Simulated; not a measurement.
**How far is PAW off for BaAgAs?**

```
Ba Ag As
1.0
     4.61300    0.00000    0.00000
    -2.30650    3.99498    0.00000
     0.00000    0.00000    8.89600
Ba Ag As
2 2 2
Direct
  0.00000 0.00000 0.00000
  0.00000 0.00000 0.50000
  0.33333 0.66667 0.75000
  0.66667 0.33333 0.25000
  0.33333 0.66667 0.25000
  0.66667 0.33333 0.75000
```

Atoms are numbered in the order listed.

The conventional cell has a = 4.613 Å, b = 4.613 Å, c = 8.896 Å, α = 90.00°, β = 90.00°, γ = 120.00°. Ba (atom 1) is surrounded by 6 Ag at 3.47 Å and 6 As at 3.47 Å. Ag (atom 3) is surrounded by 3 As at 2.66 Å. Around As (atom 5) lie 3 Ag at 2.66 Å.

The cell is COD entry 7209304, as deposited and not checked against the literature; nothing was relaxed.

Spin–orbit coupling is left out, though it moves levels of the heavy atoms by tenths of an eV or more.

Methods: DFT, PBE, PAW with the program's default frozen-core files, scalar-relativistic; DFT, PBE, all-electron PAW with datasets made for the crystal, scalar-relativistic; DFT, PBE, all-electron LAPW, scalar-relativistic.

For PAW: a Γ-centred 8×8×4 k mesh, Fermi–Dirac smearing of 0.03 eV, cutoff 420 eV, no spin polarisation. The crystal-made all-electron datasets (AE datasets) take a cutoff of 300 eV at this cell. LAPW targets a basis error of 0.5 meV/atom. The runs share mesh, smearing and spin set-up. Plane-wave (PAW) pressures include the program's estimate of the Pulay term.

Stress and pressure are positive in compression.

No spin–orbit coupling: at heavy atoms the gradients can be off by tens of per cent for that reason.

In a metal, gradients converge slowly with the k mesh: the values move by tens of per cent from one mesh to another, at times in sign, so only the comparison on one mesh counts.

Levels count from the Fermi level.

```csv
quantity,PAW,AE datasets,LAPW
pressure (GPa),1.73,1.73,1.73
stress xx (GPa),1.75,1.76,1.76
stress zz (GPa),1.69,1.69,1.69
highest filled level at A (eV),-0.443,-0.443,-0.443
lowest empty level at A (eV),0.599,0.598,0.598
highest filled level at Γ (eV),-0.014,-0.015,-0.015
lowest empty level at Γ (eV),0.708,0.708,0.708
highest filled level at L (eV),-1.336,-1.337,-1.337
lowest empty level at L (eV),0.545,0.545,0.545
field gradient Vzz at Ba1 (10²¹ V/m²),-1.21,-1.23,–
field gradient Vzz at Ag3 (10²¹ V/m²),17.87,17.87,–
field gradient Vzz at As5 (10²¹ V/m²),-11.24,-11.21,–
```

PAW's pressure differs from the LAPW value by about 0.01 GPa or less.

Cost: 3 timed runs behind this (inputs of 6 atoms) needed 42 s to 3.2 min of wall time each, on 2 threads (processor not recorded). The program was a development build.
